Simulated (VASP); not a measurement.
# VO2 (C2/m) in VASP: further runs

One crystal, VO2, is run at these levels: RPBE; tasks: single point.

All numbers are computed with VASP 6.6.1; they aren't measurements. Logs are shortened: lines on timing, memory, paths and dates and some standing lists are left out, and cuts for length are marked.

### 1 The structure

The structure is monoclinic, space group C2/m (No. 12). The conventional cell has a = 5.024 Å, b = 3.067 Å, c = 5.048 Å, α = 90.00°, β = 107.92°, γ = 90.00°. Around V (site symmetry 2/m) lie 6 O at 1.89 to 2.02 Å. O (site symmetry m) is surrounded by 3 V at 1.89 to 2.02 Å.

The cell comes from a database or a generator and needn't be the stable form of this composition.

### 2 Single point, RPBE, collinear spin, ferromagnetic start

Contents of INCAR:

```
SYSTEM = VO2
PREC = Accurate
ENCUT = 520
EDIFF = 1E-6
ISMEAR = 0
SIGMA = 0.02
LREAL = .FALSE.
LASPH = .TRUE.
NELM = 150
ALGO = Normal
ISIF = 2
LWAVE = .FALSE.
LCHARG = .TRUE.
ISPIN = 2
MAGMOM = 2 0 0
LORBIT = 11
LMAXMIX = 4
GGA = RP
LELF = .TRUE.
LVHAR = .TRUE.
NBANDS = 24
```

Contents of KPOINTS:

```
regular mesh
0
G
  10 10 6
  0 0 0
```

Contents of POSCAR:

```
VO2
1.0
    2.5120750000     -1.5335970000      0.0000000000
    2.5120750000      1.5335970000      0.0000000000
   -1.5529080000      0.0000000000      4.8032290000
V O
1 2
Direct
    0.0000000000      0.0000000000      0.0000000000
    0.2616710000      0.2616710000      0.7989200000
    0.7383290000      0.7383290000      0.2010800000
```

Potentials or basis: VASP PAW PBE potentials, release 54 (V_sv, O).

On the command line:

```console
$ cat potpaw_PBE.54/V_sv/POTCAR potpaw_PBE.54/O/POTCAR > POTCAR
$ mpirun -np 1 vasp_std > vasp.out
```

OUTCAR:

```text
SYSTEM = VO2
   PREC = Accurate
   ENCUT = 520
   EDIFF = 1E-6
   ISMEAR = 0
   LREAL = .FALSE.
   LASPH = .TRUE.
   NELM = 150
   ISIF = 2
   ISPIN = 2
   LORBIT = 11
   GGA = RP

 ion  position               nearest neighbor table
   1  0.000  0.000  0.000-   2 1.89   3 1.89   3 2.02   3 2.02   2 2.02   2 2.02
   2  0.262  0.262  0.799-   1 1.89   1 2.02   1 2.02
   3  0.738  0.738  0.201-   1 1.89   1 2.02   1 2.02

  LATTYP: Found a base centered monoclinic cell.
 ALAT       =     5.0241500000
 B/A-ratio  =     0.6104901327
 C/A-ratio  =     1.0047515682
 COS(beta)  =    -0.3076269909

  Lattice vectors:

 A1 = (   2.5120750000,  -1.5335970000,   0.0000000000)
 A2 = (   2.5120750000,   1.5335970000,   0.0000000000)
 A3 = (  -1.5529080000,   0.0000000000,   4.8032290000)

Analysis of symmetry for initial positions (statically):
=====================================================================
 Subroutine PRICEL returns:
 Original cell was already a primitive cell.

 Routine SETGRP: Setting up the symmetry group for a
 base centered monoclinic supercell.

 Subroutine GETGRP returns: Found  4 space group operations
 (whereof  4 operations were pure point group operations)
 out of a pool of  4 trial point group operations.

The static configuration has the point symmetry C_2h.

Analysis of symmetry for dynamics (positions and initial velocities):
=====================================================================
 Subroutine PRICEL returns:
 Original cell was already a primitive cell.

 Routine SETGRP: Setting up the symmetry group for a
 base centered monoclinic supercell.

 Subroutine GETGRP returns: Found  4 space group operations
 (whereof  4 operations were pure point group operations)
 out of a pool of  4 trial point group operations.

The dynamic configuration has the point symmetry C_2h.

Analysis of structural, dynamic, and magnetic symmetry:
=====================================================================
 Subroutine PRICEL returns:
 Original cell was already a primitive cell.

 Routine SETGRP: Setting up the symmetry group for a
 base centered monoclinic supercell.

 Subroutine GETGRP returns: Found  4 space group operations
 (whereof  4 operations were pure point group operations)
 out of a pool of  4 trial point group operations.

The overall configuration has the point symmetry C_2h.

 Subroutine INISYM returns: Found  4 space group operations
 (whereof  4 operations are pure point group operations),
 and found     1 'primitive' translations

[... 122 lines left out ...]
   LHFCALC =     F    Hartree Fock is set to
   AEXX    =    0.0000 exact exchange contribution
   IVDW    =     0    specifies the selected vdW correction
   LEPSILON=     F    determine dielectric tensor
   LRPA    =     F    only Hartree local field effects (RPA)
 spin polarized calculation
 Gauss-broadening in eV      SIGMA  =   0.02
  energy-cutoff  :      520.00
  volume of cell :       37.01
 maximum number of plane-waves:      1017
 NGX is ok and might be reduce to    24
   NGX = 11   NGY = 11   NGZ = 19

 number of electron      24.9999994 magnetization       1.0000258

 Free energy of the ion-electron system (eV)
  ---------------------------------------------------
  ext. energy  EPLUGINS =         0.00000000
  ---------------------------------------------------
  free energy    TOTEN  =       -24.27772186 eV

  energy without entropy =      -24.27733554  energy(sigma->0) =      -24.27752870

 E-fermi :   3.8008     XC(G=0):  -9.8775

 val. band max:        3.7929581065   @ k =   0.4000   0.1000   0.0000
 cond. band min:       3.8009195827   @ k =  -0.1000  -0.3000   0.3333
 fundamental gap:      0.0079614762
 Fermi energy:         3.8008016251

 spin component 1

 k-point     1 :       0.0000    0.0000    0.0000
  band No.  band energies     occupation
      1     -62.3975      1.00000
      2     -36.1687      1.00000
      3     -35.9838      1.00000
      4     -35.9752      1.00000
      5     -15.8266      1.00000
      6     -13.9433      1.00000
[... 637 lines left out ...]
     23      22.4852      0.00000
     24      23.5822      0.00000

 [... further k-points ...]

 spin component 2

 k-point     1 :       0.0000    0.0000    0.0000
  band No.  band energies     occupation
      1     -61.2940      1.00000
      2     -35.4161      1.00000
      3     -34.7813      1.00000
      4     -34.6273      1.00000
      5     -15.8648      1.00000
      6     -14.0173      1.00000
[... 637 lines left out ...]
     23      22.6746      0.00000
     24      23.8094      0.00000

 [... further k-points ...]

------------------------ aborting loop because EDIFF is reached ----------------------------------------

  FORCE on cell =-STRESS in cart. coord.  units (eV):
  Direction    XX          YY          ZZ          XY          YZ          ZX
  --------------------------------------------------------------------------------------
  -------------------------------------------------------------------------------------
  Total       -0.6219919     -1.1493068      0.0879249      0.0000000      0.0000000     -0.3233057
  in kB      -26.9270122    -49.7553083      3.8064096      0.0000000      0.0000000    -13.9964158
  external PRESSURE =     -24.2919703 kB  Pullay stress =       0.0000000 kB

 VOLUME and BASIS-vectors are now :
 -----------------------------------------------------------------------------
  energy-cutoff  :      520.00
  volume of cell :       37.01
      direct lattice vectors                 reciprocal lattice vectors
     2.512075000 -1.533597000  0.000000000     0.199038643 -0.326030893  0.064350191
     2.512075000  1.533597000  0.000000000     0.199038643  0.326030893  0.064350191
    -1.552908000  0.000000000  4.803229000     0.000000000  0.000000000  0.208193280

 POSITION                                       TOTAL-FORCE (eV/Angst)
 -----------------------------------------------------------------------------------
      0.00000      0.00000      0.00000         0.000000      0.000000      0.000000
      0.07403      0.00000      3.83740         0.174832     -0.000000      0.211860
      3.39722      0.00000      0.96583        -0.174832     -0.000000     -0.211860
 -----------------------------------------------------------------------------------
    total drift:                                0.000000      0.000000     -0.000000

  FREE ENERGIE OF THE ION-ELECTRON SYSTEM (eV)
  ---------------------------------------------------
  free  energy   TOTEN  =       -24.2777218619 eV

  energy  without entropy=      -24.2773355366  energy(sigma->0) =      -24.27752870

 total charge

# of ion       s       p       d       tot
------------------------------------------
    1        2.258   6.298   2.878  11.434
    2        1.584   3.428   0.000   5.012
    3        1.584   3.428   0.000   5.012
--------------------------------------------------
tot          5.426  13.155   2.878  21.459

 magnetization (x)

# of ion       s       p       d       tot
------------------------------------------
    1        0.013   0.008   1.031   1.052
    2       -0.001  -0.051   0.000  -0.052
    3       -0.001  -0.051   0.000  -0.052
--------------------------------------------------
tot          0.011  -0.095   1.031   0.948
```

OSZICAR:

```text
N       E                     dE             d eps       ncg     rms          rms(c)
DAV:   1     0.237183875788E+03    0.23718E+03   -0.12925E+04 16520   0.107E+03
DAV:   2    -0.210836884514E+02   -0.25827E+03   -0.24564E+03 18840   0.344E+02
DAV:   3    -0.323212548308E+02   -0.11238E+02   -0.11188E+02 19088   0.777E+01
DAV:   4    -0.323917019849E+02   -0.70447E-01   -0.70444E-01 19120   0.678E+00
DAV:   5    -0.323922511880E+02   -0.54920E-03   -0.54920E-03 19472   0.586E-01    0.315E+01
DAV:   6    -0.274152313634E+02    0.49770E+01   -0.60480E+01 19440   0.587E+01    0.228E+01
DAV:   7    -0.257591984931E+02    0.16560E+01   -0.75781E+01 18056   0.544E+01    0.149E+01
DAV:   8    -0.244125978287E+02    0.13466E+01   -0.30266E+00 17968   0.140E+01    0.524E+00
DAV:   9    -0.242732452962E+02    0.13935E+00   -0.10377E+00 19088   0.675E+00    0.187E+00
DAV:  10    -0.242801357983E+02   -0.68905E-02   -0.68640E-02 17912   0.206E+00    0.137E+00
DAV:  11    -0.242779261776E+02    0.22096E-02   -0.17814E-02 17952   0.146E+00    0.844E-01
DAV:  12    -0.242767243683E+02    0.12018E-02   -0.44130E-02 18856   0.137E+00    0.227E-01
DAV:  13    -0.242777751848E+02   -0.10508E-02   -0.36068E-03 17472   0.360E-01    0.173E-01
DAV:  14    -0.242777199303E+02    0.55255E-04   -0.42789E-04 20224   0.198E-01    0.769E-02
DAV:  15    -0.242777161053E+02    0.38250E-05   -0.25429E-04 16848   0.113E-01    0.252E-02
DAV:  16    -0.242777208976E+02   -0.47923E-05   -0.19799E-05 19528   0.349E-02    0.163E-02
DAV:  17    -0.242777218619E+02   -0.96427E-06   -0.33321E-06 14616   0.158E-02
   1 F= -.24277722E+02 E0= -.24277529E+02  d E =-.386325E-03  mag=     1.0000
```

stdout:

```text
POSCAR found type information on POSCAR V O
 POSCAR found :  2 types and       3 ions
 scaLAPACK will be used
 -----------------------------------------------------------------------------
|                                                                             |
|                                                                             |
|     You enforced a specific xc type in the INCAR file but a different       |
|     I HOPE YOU KNOW WHAT YOU ARE DOING!                                     |
|                                                                             |
 -----------------------------------------------------------------------------

 LDA part: xc-table for (Slater+PW92), standard interpolation
 POSCAR, INCAR and KPOINTS ok, starting setup
 FFT: planning ... GRIDC
 FFT: planning ... GRID_SOFT
 FFT: planning ... GRID
 WAVECAR not read
 entering main loop
```

Run time: 2 min. Hardware: 1 thread of Intel Xeon 6975P-C (Granite Rapids), shared host; peak memory 0.34 GiB.

What came out:

```
Free energy                                           : -24.2777 eV
Pressure                                              : -2.4 GPa
Largest force                                         : 0.275 eV/Å
Band gap on the k mesh                                : none (metal or under the smearing width)
Net moment                                            : 1.00 μB per cell
Site moments                                          : V +1.05; O -0.05 μB
Valence electrons inside the program's atomic spheres : V 11.43; O 5.01
```

Forces on the atoms (eV/Å):
```
V    0.000  0.000  0.000
O    0.175  0.000  0.212
O   -0.175  0.000 -0.212
```

Stress tensor (GPa, compression positive):
```
-2.69  0.00 -1.40
 0.00 -4.98  0.00
-1.40  0.00  0.38
```

Levels at points of the mesh, in eV from the Fermi level:
Spin up:
```tsv
k point	band 9	band 10	band 11	band 12	band 13	band 14	band 15	band 16	band 17	band 18
(0.00, 0.00, 0.00)	-5.70	-2.13	-2.05	-1.93	-0.66	-0.47	1.12	3.59	3.85	6.12
(0.50, 0.00, 0.00)	-4.71	-4.02	-3.11	-2.65	-0.23	0.22	0.57	2.93	3.74	10.84
(0.50, 0.50, 0.00)	-4.56	-3.70	-3.56	-2.55	-0.61	0.32	0.64	3.36	3.51	9.88
(0.00, 0.00, 0.50)	-5.40	-2.94	-2.17	-2.08	-0.66	-0.46	1.14	3.60	3.88	8.02
(0.50, 0.00, 0.50)	-4.93	-3.56	-3.18	-2.43	-0.29	0.13	0.55	3.01	3.79	10.15
(0.50, 0.50, 0.50)	-4.36	-4.09	-3.48	-2.77	-0.45	0.32	0.65	3.21	3.47	10.57
```
Spin down:
```tsv
k point	band 9	band 10	band 11	band 12	band 13	band 14	band 15	band 16
(0.00, 0.00, 0.00)	-5.50	-2.22	-2.13	-2.01	0.42	0.79	2.41	3.92
(0.50, 0.00, 0.00)	-4.68	-3.86	-3.16	-2.72	0.98	1.40	1.84	3.37
(0.50, 0.50, 0.00)	-4.55	-3.60	-3.49	-2.61	1.02	1.24	1.57	3.91
(0.00, 0.00, 0.50)	-5.14	-3.01	-2.26	-2.16	0.43	0.81	2.36	3.93
(0.50, 0.00, 0.50)	-4.73	-3.40	-3.23	-2.51	0.80	1.40	1.86	3.43
(0.50, 0.50, 0.50)	-4.38	-3.88	-3.52	-2.82	1.13	1.23	1.61	3.82
```

Caveat: the PAW data sets were made with another functional, which shifts forces and pressure a little; semilocal functionals often make such compounds metallic where correlation or magnetic order opens a gap, which also shifts bond lengths. With open d or f shells a metallic result of RPBE can be an artefact of self-interaction; +U or a hybrid may open a gap.

### 3 Single point, RPBE, collinear spin, ferromagnetic start

Contents of run.py:

```python
from ase.calculators.vasp import Vasp
from ase.dft.bandgap import bandgap
from ase.io import read

atoms = read('VO2.cif')
atoms.set_initial_magnetic_moments([2.0, 0.0, 0.0])
calc = Vasp(
    directory='calc',
    xc='rpbe',
    pp='PBE',
    setups='recommended',
    pp_version='54',
    prec='Accurate',
    encut=520,
    ediff=1e-06,
    ismear=0,
    sigma=0.02,
    lreal=False,
    lasph=True,
    nelm=150,
    algo='Normal',
    isif=2,
    lwave=False,
    lcharg=False,
    ispin=2,
    lorbit=11,
    lmaxmix=4,
    kpts=[10, 10, 6],
    gamma=True,
)
atoms.calc = calc

print('energy (eV):', atoms.get_potential_energy())
print('free energy (eV):', atoms.get_potential_energy(force_consistent=True))
print('forces (eV/A):')
print(atoms.get_forces())
print('stress (eV/A^3, Voigt):', atoms.get_stress())
print('Fermi level (eV):', calc.get_fermi_level())
print('moment (muB):', atoms.get_magnetic_moment())
print('site moments (muB):', atoms.get_magnetic_moments())
gap, top, bottom = bandgap(calc)
print('band gap (eV):', gap, 'from (spin, k, band)', top, 'to', bottom)
```

Contents of VO2.cif:

```cif
data_VO2
_cell_length_a 2.94320243
_cell_length_b 2.94320243
_cell_length_c 5.04802259
_cell_angle_alpha 105.22231732
_cell_angle_beta 105.22231732
_cell_angle_gamma 62.80730685
_space_group_name_H-M_alt 'P1'
_space_group_name_Hall 'P 1'
_space_group_IT_number 1
loop_
_space_group_symop_operation_xyz
'x,y,z'
loop_
_atom_site_label
_atom_site_type_symbol
_atom_site_symmetry_multiplicity
_atom_site_Wyckoff_symbol
_atom_site_fract_x
_atom_site_fract_y
_atom_site_fract_z
_atom_site_occupancy
V1 V 1 a 0.0000000000 0.0000000000 0.0000000000 1
O1 O 1 a 0.2616710000 0.2616710000 0.7989200000 1
O2 O 1 a 0.7383290000 0.7383290000 0.2010800000 1
```

Potentials or basis: VASP PAW PBE potentials, release 54 (V_sv, O).

On the command line:

```console
$ python run.py
```

Run time: 92 s. Hardware: 1 thread of Intel Xeon 6975P-C (Granite Rapids), shared host; peak memory 0.3 GiB.

Results (log left out):

- Free energy: -24.2777 eV
- Pressure: -2.4 GPa
- Largest force: 0.274 eV/Å
- Band gap on the k mesh: none (metal or under the smearing width)
- Net moment: 1.00 μB per cell
- Site moments: V +1.05; O -0.05 μB
- Valence electrons inside the program's atomic spheres: V 11.43; O 5.01

Forces in eV/Å, atoms in the order of the input:
```
V    0.000  0.000  0.000
O    0.149  0.091  0.212
O   -0.149 -0.091 -0.212
```

Stress tensor (GPa, compression positive):
```
-3.29  1.01 -1.19
 1.01 -4.33 -0.73
-1.19 -0.73  0.43
```

Levels at points of the mesh, in eV from the Fermi level:
Spin up:
| k point | band 11 | band 12 | band 13 | band 14 | band 15 | band 16 |
| --- | --- | --- | --- | --- | --- | --- |
| (0.00, 0.00, 0.00) | -2.04 | -1.93 | -0.66 | -0.47 | 1.12 | 3.59 |
| (0.50, 0.00, 0.00) | -3.11 | -2.65 | -0.23 | 0.22 | 0.57 | 2.93 |
| (0.50, 0.50, 0.00) | -3.56 | -2.55 | -0.61 | 0.32 | 0.64 | 3.36 |
| (0.00, 0.00, 0.50) | -2.17 | -2.08 | -0.66 | -0.46 | 1.14 | 3.60 |
| (0.50, 0.00, 0.50) | -3.18 | -2.43 | -0.29 | 0.13 | 0.55 | 3.01 |
| (0.50, 0.50, 0.50) | -3.48 | -2.77 | -0.45 | 0.32 | 0.65 | 3.21 |
Spin down:
```csv
k point,band 9,band 10,band 11,band 12,band 13,band 14,band 15,band 16
"(0.00, 0.00, 0.00)",-5.50,-2.22,-2.13,-2.01,0.42,0.79,2.41,3.92
"(0.50, 0.00, 0.00)",-4.68,-3.86,-3.16,-2.72,0.98,1.40,1.84,3.37
"(0.50, 0.50, 0.00)",-4.55,-3.60,-3.49,-2.61,1.02,1.24,1.57,3.91
"(0.00, 0.00, 0.50)",-5.14,-3.01,-2.26,-2.16,0.43,0.81,2.36,3.93
"(0.50, 0.00, 0.50)",-4.73,-3.40,-3.23,-2.51,0.80,1.40,1.86,3.43
"(0.50, 0.50, 0.50)",-4.38,-3.88,-3.52,-2.82,1.13,1.23,1.61,3.83
```

Caveat: the PAW data sets were made with another functional, which shifts forces and pressure a little; semilocal functionals often make such compounds metallic where correlation or magnetic order opens a gap, which also shifts bond lengths. With open d or f shells a metallic result of RPBE can be an artefact of self-interaction; +U or a hybrid may open a gap.
